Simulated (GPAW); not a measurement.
Write an ASE script for GPAW 26.7.0 that does the following.

```
Task                : equation of state
Functional          : LDA
Potentials or basis : JTH PAW 2.0, LDA
Cutoff              : 800 eV
Basis               : pw
k mesh              : 8 × 8 × 8
Occupations         : fermi-dirac, width 0.05 eV
Spin                : collinear spin, ferromagnetic start
Starting moments    : [1.0, 0.0] μB
Maxiter             : 150
Eos scales          : [0.94, 0.96, 0.98, 1.0, 1.02, 1.04, 1.06]
Data set            : Ni jth, O jth
```

The structure of NiO lies in NiO.cif:

```cif
data_NiO
_cell_length_a 2.94991039
_cell_length_b 2.94991039
_cell_length_c 2.94991039
_cell_angle_alpha 60.00000000
_cell_angle_beta 60.00000000
_cell_angle_gamma 60.00000000
_space_group_name_H-M_alt 'P1'
_space_group_name_Hall 'P 1'
_space_group_IT_number 1
loop_
_space_group_symop_operation_xyz
'x,y,z'
loop_
_atom_site_label
_atom_site_type_symbol
_atom_site_symmetry_multiplicity
_atom_site_Wyckoff_symbol
_atom_site_fract_x
_atom_site_fract_y
_atom_site_fract_z
_atom_site_occupancy
Ni1 Ni 1 a 0.0000000000 0.0000000000 0.0000000000 1
O1 O 1 a 0.5000000000 0.5000000000 0.5000000000 1
```

The input as run:

run.py

```python
from ase.eos import EquationOfState
from ase.io import Trajectory, read
from ase.units import GPa
from gpaw import GPAW, PW, setup_paths

setup_paths.insert(0, '.')

atoms = read('NiO.cif')
atoms.set_initial_magnetic_moments([1.0, 0.0])

traj = Trajectory('eos.traj', 'w')
volumes, energies = [], []
for x in [0.94, 0.96, 0.98, 1.0, 1.02, 1.04, 1.06]:
    a = atoms.copy()
    a.set_cell(atoms.cell * x**(1 / 3), scale_atoms=True)
    calc = GPAW(mode=PW(800),
                xc='LDA',
                kpts={'size': (8, 8, 8), 'gamma': True},
                occupations={'name': 'fermi-dirac', 'width': 0.05},
                setups={'Ni': 'jth', 'O': 'jth'},
                nbands=-11,
                convergence={'density': 1e-05, 'energy': 1e-05},
                maxiter=150,
                txt=f'eos-{x:.2f}.txt')
    a.calc = calc
    energies.append(a.get_potential_energy(force_consistent=True))
    volumes.append(a.get_volume())
    p = -a.get_stress()[:3].mean() / GPa
    calc.write(f'eos-{x:.2f}.gpw')
    traj.write(a)
    print(f'{x:.2f} {volumes[-1]:10.4f} A^3 {energies[-1]:14.6f} eV {p:9.3f} GPa', flush=True)

v0, e0, B = EquationOfState(volumes, energies, eos='birchmurnaghan').fit()
print(f'V0 = {v0:.4f} A^3, E0 = {e0:.6f} eV, B0 = {B / GPa:.2f} GPa')
```

Potentials or basis: JTH PAW 2.0, LDA, pw.

Command:

```sh
$ OMP_NUM_THREADS=1 python run.py
```

Results of the run:

The equilibrium volume is 8.31 Å³/atom (rough: see the caveat). The bulk modulus is 248 GPa (rough).

Caveat: the minimum lies near or beyond the end of the volumes run; the program truncates these outside data sets.

It took 89 s on 1 thread of Intel(R) Xeon(R) Platinum 8488C (Sapphire Rapids), with other jobs on the host, peak memory 0.27 GiB.
